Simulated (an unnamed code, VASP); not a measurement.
One calculation of Ti3Pt, two programs

```
Ti Pt
1.0
     5.02576    0.00000    0.00000
     0.00000    5.02576    0.00000
     0.00000    0.00000    5.02576
Ti Pt
6 2
Direct
  0.00000 0.25000 0.50000
  0.00000 0.75000 0.50000
  0.25000 0.50000 0.00000
  0.75000 0.50000 0.00000
  0.50000 0.00000 0.25000
  0.50000 0.00000 0.75000
  0.50000 0.50000 0.50000
  0.00000 0.00000 0.00000
```

The cell comes from a database or a generator and needn't be the stable form of this composition.

Alike in both runs: task single point; functional PBE; k mesh 4 × 4 × 4; occupations gaussian, width 0.1 eV; no spin polarisation.

|  | VASP | unnamed code |
| --- | --- | --- |
| version | VASP 6.6.1 | unnamed code |
| potentials or method | VASP PAW PBE potentials, release 64 (Ti_sv, Pt) | scalar-relativistic, plane waves, PAW |
| plane-wave cutoff (eV) | 520 | 420 |
| valence electrons in the cell | 92 | 108 |

|  | VASP | unnamed code | unnamed code less VASP |
| --- | --- | --- | --- |
| gap on the k mesh at the Fermi level (eV) | none | none | - |
| pressure (GPa) | 1.4 | 1.7 | +0.29 |

A gap of «none» marks a metal or a gap that the smearing closes. With one functional, cell and mesh, what is left measures potentials, basis and numerics. The two sets of potentials don't hold the same shells in valence.

Spin-orbit coupling is left out, which matters for the levels of Pt.
